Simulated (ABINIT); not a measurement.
# ZrS (Fm-3m) in ABINIT: settings compared, part 2 of 2

ABINIT 10.8.3 (patched build).

## Step 6: Equation of state, revPBE+D3

File run.abi:

```
# Datasets: one volume each
ndtset 7
getwfk -1
scalecart1 3*0.9795861087
scalecart2 3*0.9864848297
scalecart3 3*0.9932883884
scalecart4 3*1.0000000000
scalecart5 3*1.0066227096
scalecart6 3*1.0131594038
scalecart7 3*1.0196128224

# Pseudopotentials
pp_dirpath "./"
pseudos "Zr.GGA_PBE-JTH.xml, S.GGA_PBE-JTH.xml"

# Structure
acell 3*1.0 Angstrom
rprim
     0.0000000000     2.6250000000     2.6250000000
     2.6250000000     0.0000000000     2.6250000000
     2.6250000000     2.6250000000     0.0000000000
ntypat 2
znucl 40 16
natom 2
typat 1 2
xred
     0.0000000000     0.0000000000     0.0000000000
     0.5000000000     0.5000000000     0.5000000000

# Plane-wave basis
ecut 20.0
pawecutdg 40.0

# k points
kptopt 1
ngkpt 9 9 9
nshiftk 1
shiftk 0.0 0.0 0.0

# Exchange and correlation
ixc 14
vdw_xc 6

# Bands and occupations
nband 13
occopt 3
tsmear 0.00183747

# SCF cycle
nstep 100
tolvrs 1.0e-9

# Output
iomode 3
prtwf 1
prtden 0
prteig 0
prtebands 0
enunit 1
```

Potentials or basis: JTH PAW PBE v2.0.

The run is started by

```sh
$ abinit run.abi > log 2>&1
```

run.abo:

```text
.Version 10.8.3 of ABINIT
 DATASET    1 : space group Fm -3 m (#225); Bravais cF (face-center cubic)
================================================================================
 Values of the parameters that define the memory need for DATASET  1.
     intxc =       0    ionmov =       0      iscf =      17    lmnmax =      18
     lnmax =       6     mgfft =      30  mpssoang =       3    mqgrid =    3001
     natom =       2  nloc_mem =       2    nspden =       1   nspinor =       1
    nsppol =       1      nsym =      48    n1xccc =       1    ntypat =       2
    occopt =       3   xclevel =       2
       mpw =        1002          nfft =       27000          nkpt =          35
 PAW method is used; the additional fine FFT grid is defined by:
   mgfftf=        40    nfftf =     64000
================================================================================
================================================================================
[... 71 lines left out ...]
 DATASET    7 : space group Fm -3 m (#225); Bravais cF (face-center cubic)
================================================================================
 Values of the parameters that define the memory need for DATASET  7.
     intxc =       0    ionmov =       0      iscf =      17    lmnmax =      18
     lnmax =       6     mgfft =      30  mpssoang =       3    mqgrid =    3001
     natom =       2  nloc_mem =       2    nspden =       1   nspinor =       1
    nsppol =       1      nsym =      48    n1xccc =       1    ntypat =       2
    occopt =       3   xclevel =       2
       mpw =        1125          nfft =       27000          nkpt =          35
 PAW method is used; the additional fine FFT grid is defined by:
   mgfftf=        45    nfftf =     91125
================================================================================
================================================================================

--------------------------------------------------------------------------------
------------- Echo of variables that govern the present computation ------------
--------------------------------------------------------------------------------
 -outvars: echo values of preprocessed input variables --------
            acell      1.8897261259E+00  1.8897261259E+00  1.8897261259E+00 Bohr
              amu      9.12240000E+01  3.20660000E+01
             ecut      2.00000000E+01 Hartree
           enunit           1
           getwfk          -1
              ixc          14
           jdtset        1    2    3    4    5    6    7
         kptrlatt        9    0    0      0    9    0      0    0    9
          kptrlen1     6.18483760E+01
          kptrlen2     6.22839422E+01
          kptrlen3     6.27135003E+01
          kptrlen4     6.31372530E+01
          kptrlen5     6.35553927E+01
          kptrlen6     6.39681016E+01
          kptrlen7     6.43755527E+01
            natom           2
            nband          13
           ndtset           7
            ngfft          30      30      30
          ngfftdg1         40      40      40
          ngfftdg2         40      40      40
          ngfftdg3         40      40      40
          ngfftdg4         40      40      40
          ngfftdg5         45      45      45
          ngfftdg6         45      45      45
          ngfftdg7         45      45      45
             nkpt          35
            nstep         100
             nsym          48
           ntypat           2
           occopt           3
        pawecutdg      4.00000000E+01 Hartree
         pawxcdev           0
[... 38 lines left out ...]
           xangst5     0.0000000000E+00  0.0000000000E+00  0.0000000000E+00
                       2.6423846127E+00  2.6423846127E+00  2.6423846127E+00
           xangst6     0.0000000000E+00  0.0000000000E+00  0.0000000000E+00
                       2.6595434350E+00  2.6595434350E+00  2.6595434350E+00
           xangst7     0.0000000000E+00  0.0000000000E+00  0.0000000000E+00
                       2.6764836588E+00  2.6764836588E+00  2.6764836588E+00
            xcart1     0.0000000000E+00  0.0000000000E+00  0.0000000000E+00
                       4.8592673382E+00  4.8592673382E+00  4.8592673382E+00
            xcart2     0.0000000000E+00  0.0000000000E+00  0.0000000000E+00
                       4.8934886582E+00  4.8934886582E+00  4.8934886582E+00
            xcart3     0.0000000000E+00  0.0000000000E+00  0.0000000000E+00
                       4.9272379226E+00  4.9272379226E+00  4.9272379226E+00
            xcart4     0.0000000000E+00  0.0000000000E+00  0.0000000000E+00
                       4.9605310805E+00  4.9605310805E+00  4.9605310805E+00
            xcart5     0.0000000000E+00  0.0000000000E+00  0.0000000000E+00
                       4.9933832373E+00  4.9933832373E+00  4.9933832373E+00
            xcart6     0.0000000000E+00  0.0000000000E+00  0.0000000000E+00
                       5.0258087121E+00  5.0258087121E+00  5.0258087121E+00
            xcart7     0.0000000000E+00  0.0000000000E+00  0.0000000000E+00
                       5.0578210956E+00  5.0578210956E+00  5.0578210956E+00
             xred      0.0000000000E+00  0.0000000000E+00  0.0000000000E+00
                       5.0000000000E-01  5.0000000000E-01  5.0000000000E-01
            znucl       40.00000   16.00000

================================================================================

 chkinp: Checking input parameters for consistency, jdtset=   1.

 chkinp: Checking input parameters for consistency, jdtset=   2.
[... 40 lines left out ...]
 getcut: wavevector=  0.0000  0.0000  0.0000  ngfft=  40  40  40
         ecut(hartree)=     40.000   => boxcut(ratio)=   2.04446

--- Pseudopotential description ------------------------------------------------
- pspini: atom type   1  psp file is ./Zr.GGA_PBE-JTH.xml
 Pseudopotential format is: paw10
 basis_size (lnmax)=  6 (lmn_size= 18), orbitals=   0   0   1   1   2   2
 Spheres core radius: rc_sph= 2.22030268
 Shapefunction is BESSEL type: shapef(r,l)=aa(1,l)*jl(q(1,l)*r)+aa(2,l)*jl(q(2,l)*r)
 Radius for shape functions =  2.22030268
 Compensation charge density is not taken into account in XC energy/potential

- pspini: atom type   2  psp file is ./S.GGA_PBE-JTH.xml
 Pseudopotential format is: paw10
 basis_size (lnmax)=  4 (lmn_size=  8), orbitals=   0   0   1   1
 Spheres core radius: rc_sph= 1.90380259
 Shapefunction is SIN type: shapef(r)=[sin(pi*r/rshp)/(pi*r/rshp)]**2
 Radius for shape functions =  1.40128485
 Compensation charge density is not taken into account in XC energy/potential

   3.39016344E+02                                ecore*ucvol(ha*bohr**3)
--------------------------------------------------------------------------------

[... 1233 lines left out ...]
-Cartesian components of stress tensor (GPa)         [Pressure= -1.1028E+01 GPa]
- sigma(1 1)=  1.10282934E+01  sigma(3 2)=  0.00000000E+00
- sigma(2 2)=  1.10282934E+01  sigma(3 1)=  0.00000000E+00
- sigma(3 3)=  1.10282934E+01  sigma(2 1)=  0.00000000E+00

== END DATASET(S) ==============================================================
================================================================================

 -outvars: echo values of variables after computation  --------
            acell      1.8897261259E+00  1.8897261259E+00  1.8897261259E+00 Bohr
           etotal1    -5.7881904249E+01
           etotal2    -5.7882220438E+01
           etotal3    -5.7882045475E+01
           etotal4    -5.7881435435E+01
           etotal5    -5.7880435778E+01
           etotal6    -5.7879094890E+01
           etotal7    -5.7877442103E+01
            fcart1    -0.0000000000E+00 -0.0000000000E+00 -0.0000000000E+00
                      -0.0000000000E+00 -0.0000000000E+00 -0.0000000000E+00
            fcart2    -0.0000000000E+00 -0.0000000000E+00 -0.0000000000E+00
                      -0.0000000000E+00 -0.0000000000E+00 -0.0000000000E+00
            fcart3    -0.0000000000E+00 -0.0000000000E+00 -0.0000000000E+00
                      -0.0000000000E+00 -0.0000000000E+00 -0.0000000000E+00
            fcart4    -0.0000000000E+00 -0.0000000000E+00 -0.0000000000E+00
                      -0.0000000000E+00 -0.0000000000E+00 -0.0000000000E+00
            fcart5    -0.0000000000E+00 -0.0000000000E+00 -0.0000000000E+00
                      -0.0000000000E+00 -0.0000000000E+00 -0.0000000000E+00
[... 38 lines left out ...]
                       0.0000000000E+00  0.0000000000E+00  0.0000000000E+00
           xangst1     0.0000000000E+00  0.0000000000E+00  0.0000000000E+00
                       2.5714135353E+00  2.5714135353E+00  2.5714135353E+00
           xangst2     0.0000000000E+00  0.0000000000E+00  0.0000000000E+00
                       2.5895226780E+00  2.5895226780E+00  2.5895226780E+00
           xangst3     0.0000000000E+00  0.0000000000E+00  0.0000000000E+00
                       2.6073820195E+00  2.6073820195E+00  2.6073820195E+00
           xangst4     0.0000000000E+00  0.0000000000E+00  0.0000000000E+00
                       2.6250000000E+00  2.6250000000E+00  2.6250000000E+00
           xangst5     0.0000000000E+00  0.0000000000E+00  0.0000000000E+00
                       2.6423846127E+00  2.6423846127E+00  2.6423846127E+00
           xangst6     0.0000000000E+00  0.0000000000E+00  0.0000000000E+00
                       2.6595434350E+00  2.6595434350E+00  2.6595434350E+00
           xangst7     0.0000000000E+00  0.0000000000E+00  0.0000000000E+00
                       2.6764836588E+00  2.6764836588E+00  2.6764836588E+00
             xred      0.0000000000E+00  0.0000000000E+00  0.0000000000E+00
                       5.0000000000E-01  5.0000000000E-01  5.0000000000E-01
 Calculation completed.
```

Results:

| Property | Result |
| --- | --- |
| Equilibrium volume | 17.41 Å³/atom |
| Bulk modulus | 140 GPa |
| Pressure derivative of the bulk modulus | 4.6 |

Energy against volume, from the lowest point:
| volume (Å³/atom) | energy (meV/atom) |
| --- | --- |
| 17.003 | 4.30 |
| 17.364 | 0.00 |
| 17.726 | 2.38 |
| 18.088 | 10.68 |
| 18.450 | 24.28 |
| 18.811 | 42.53 |
| 19.173 | 65.01 |

Caveat: pressures at fixed basis lie under the slope of the energies; the PAW data sets were made with another functional, which shifts forces and pressure a little.

## Step 7: Overview

```tsv
task	level	potentials or basis	cutoff (eV)	dispersion computed by	fine-grid cutoff	gap on the mesh (eV)	pressure (GPa)
equation of state	RPBE+D3(BJ)	JTH PAW PBE v2.0	544	simple-dftd3 1.7.0	1088.46 eV	-	-
band structure	LDA	PseudoDojo NC SR LDA v0.4.1 standard	952	-	-	none	-9.0
band structure	BLYP	JTH PAW PBE v2.0	544	-	1088.46 eV	none	5.3
band structure	RPBE	JTH PAW PBE v2.0	544	-	1088.46 eV	none	0.5
equation of state	revPBE+D3	JTH PAW PBE v2.0	544	-	1088.46 eV	-	-
```

Alike in all rows: no spin polarisation; cell as given; k mesh 9 × 9 × 9; smearing fermi-dirac 0.05 eV.

Caveats: the PAW data sets were made with another functional, which shifts forces and pressure a little (some runs); pressures at fixed basis lie under the slope of the energies (some runs).

Total energies depend on the potentials used, so only differences within one code and one set of settings carry meaning.
